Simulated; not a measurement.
## Na8Al6Si6BrClO24: do the settings matter for the field gradients?

This input was run with an electronic-structure code:

```yaml
crystal:
  lattice:
    - [8.988991, 0.0, 0.0]
    - [0.0, 8.988991, 0.0]
    - [0.0, 0.0, 8.988991]
  atoms:
    - { symbol: Na, position: [0.318911, 0.681089, 0.318911] }
    - { symbol: Na, position: [0.681089, 0.318911, 0.318911] }
    - { symbol: Na, position: [0.318911, 0.318911, 0.681089] }
    - { symbol: Na, position: [0.681089, 0.681089, 0.681089] }
    - { symbol: Na, position: [0.817254, 0.817254, 0.182746] }
    - { symbol: Na, position: [0.182746, 0.817254, 0.817254] }
    - { symbol: Na, position: [0.817254, 0.182746, 0.817254] }
    - { symbol: Na, position: [0.182746, 0.182746, 0.182746] }
    - { symbol: Al, position: [0.5, 0.0, 0.249991] }
    - { symbol: Al, position: [0.0, 0.750009, 0.5] }
    - { symbol: Al, position: [0.249991, 0.5, 0.0] }
    - { symbol: Al, position: [0.0, 0.249991, 0.5] }
    - { symbol: Al, position: [0.750009, 0.5, 0.0] }
    - { symbol: Al, position: [0.5, 0.0, 0.750009] }
    - { symbol: Si, position: [0.0, 0.5, 0.250014] }
    - { symbol: Si, position: [0.5, 0.749986, 0.0] }
    - { symbol: Si, position: [0.250014, 0.0, 0.5] }
    - { symbol: Si, position: [0.5, 0.250014, 0.0] }
    - { symbol: Si, position: [0.749986, 0.0, 0.5] }
    - { symbol: Si, position: [0.0, 0.5, 0.749986] }
    - { symbol: Br, position: [0.0, 0.0, 0.0] }
    - { symbol: Cl, position: [0.5, 0.5, 0.5] }
    - { symbol: O, position: [0.350016, 0.939806, 0.359849] }
    - { symbol: O, position: [0.060194, 0.640151, 0.350016] }
    - { symbol: O, position: [0.359849, 0.649984, 0.060194] }
    - { symbol: O, position: [0.649984, 0.060194, 0.359849] }
    - { symbol: O, position: [0.939806, 0.359849, 0.350016] }
    - { symbol: O, position: [0.640151, 0.350016, 0.060194] }
    - { symbol: O, position: [0.350016, 0.060194, 0.640151] }
    - { symbol: O, position: [0.060194, 0.359849, 0.649984] }
    - { symbol: O, position: [0.359849, 0.350016, 0.939806] }
    - { symbol: O, position: [0.649984, 0.939806, 0.640151] }
    - { symbol: O, position: [0.939806, 0.640151, 0.649984] }
    - { symbol: O, position: [0.640151, 0.649984, 0.939806] }
    - { symbol: O, position: [0.84998, 0.859805, 0.439873] }
    - { symbol: O, position: [0.560127, 0.84998, 0.140195] }
    - { symbol: O, position: [0.859805, 0.560127, 0.15002] }
    - { symbol: O, position: [0.15002, 0.859805, 0.560127] }
    - { symbol: O, position: [0.439873, 0.84998, 0.859805] }
    - { symbol: O, position: [0.140195, 0.560127, 0.84998] }
    - { symbol: O, position: [0.84998, 0.140195, 0.560127] }
    - { symbol: O, position: [0.560127, 0.15002, 0.859805] }
    - { symbol: O, position: [0.859805, 0.439873, 0.84998] }
    - { symbol: O, position: [0.15002, 0.140195, 0.439873] }
    - { symbol: O, position: [0.439873, 0.15002, 0.140195] }
    - { symbol: O, position: [0.140195, 0.439873, 0.15002] }
kpoints:
  mp_grid: { grid: [3, 3, 3] }
scf:
  occupations: { method: fermi_dirac, width: 0.02 }
hamiltonian:
  xc: pbe
  pseudopotentials: { kind: paw }
output:
  forces: true
  stress: true
  populations: true
  efg:
    quadrupole_moments_barn: { Na: 0.104, Al: 0.1466, Br: 0.2579, Cl: -0.08112, O: -0.02558 }
    contact_densities: true
accuracy: low
```

It converged. Of its output the block on the nuclei alone is shown, without the SCF iterations, energies, forces and stress (one atom of each set):

```
--- PAW observables at the nuclei: V_zz in 10²¹ V/m², potentials from the cell's mean, atoms counted from 1 ---
  atom   1  Na V_zz =    +0.157474   η = 0.0000   by run symmetry: allowed   C_q = +0.3960 MHz
            electrostatic potential = -976.082127 V   contact ρ = 5904.200672 e/Å³
  atom   5  Na V_zz =    +0.152792   η = 0.0000   by run symmetry: allowed   C_q = +0.3842 MHz
            electrostatic potential = -976.130166 V   contact ρ = 5904.316295 e/Å³
  atom   9  Al V_zz =    -0.283375   η = 0.0286   by run symmetry: allowed   C_q = -1.0045 MHz
            electrostatic potential = -1225.164227 V   contact ρ = 10079.717859 e/Å³
  atom  15  Si V_zz =    +0.246119   η = 0.0607   by run symmetry: allowed
            electrostatic potential = -1354.105965 V   contact ρ = 12802.180482 e/Å³
  atom  21  Br V_zz =    +0.000000   η = 0.0000   by run symmetry: forbidden   C_q = +0.0000 MHz
            electrostatic potential = -4904.771331 V   contact ρ = 293234.096631 e/Å³
  atom  22  Cl V_zz =    +0.000000   η = 0.0000   by run symmetry: forbidden   C_q = -0.0000 MHz
            electrostatic potential = -1773.526130 V   contact ρ = 24093.162922 e/Å³
  atom  23  O  V_zz =    +6.452822   η = 0.2949   by run symmetry: allowed   C_q = -3.9912 MHz
            electrostatic potential = -618.335616 V   contact ρ = 2154.332115 e/Å³
  atom  35  O  V_zz =    +6.467458   η = 0.2902   by run symmetry: allowed   C_q = -4.0003 MHz
            electrostatic potential = -618.333845 V   contact ρ = 2154.322304 e/Å³
```

**Question.** Can these gradients be trusted, and how do they compare with a run on standard settings?

**Answer.** They agree with the standard run. Against the standard input the change is `accuracy`: not typed → low. A site carries the number of its first atom; V_zz in 10²¹ V/m².

| site | atom | V_zz standard | η standard | V_zz here | η here |
| --- | --- | --- | --- | --- | --- |
| Na1 | 1 | 0.16 | 0.00 | 0.16 | 0.00 |
| Na5 | 5 | 0.15 | 0.00 | 0.15 | 0.00 |
| Al | 9 | -0.28 | 0.03 | -0.28 | 0.03 |
| Si | 15 | 0.25 | 0.06 | 0.25 | 0.06 |
| O23 | 23 | 6.45 | 0.29 | 6.45 | 0.29 |
| O35 | 35 | 6.47 | 0.29 | 6.47 | 0.29 |

All printed values agree. Sites without a gradient aren't listed. SCF iterations: 8 and 8. In the changed run the accuracy preset is low, yet the gradients stay close to the reference.

Run times: of two timed runs behind this (inputs of 46 atoms), the shorter took 46 s of wall time and the longer 48 s, on one thread of Intel Xeon 6975P-C (Granite Rapids). Launch command: `dft run input.yaml --threads 1 --pin off --max-ram 2560MiB --backend cpu --events-out ev --progress --plain --runs-dir out`. The hosts were shared, and the program was a development build.
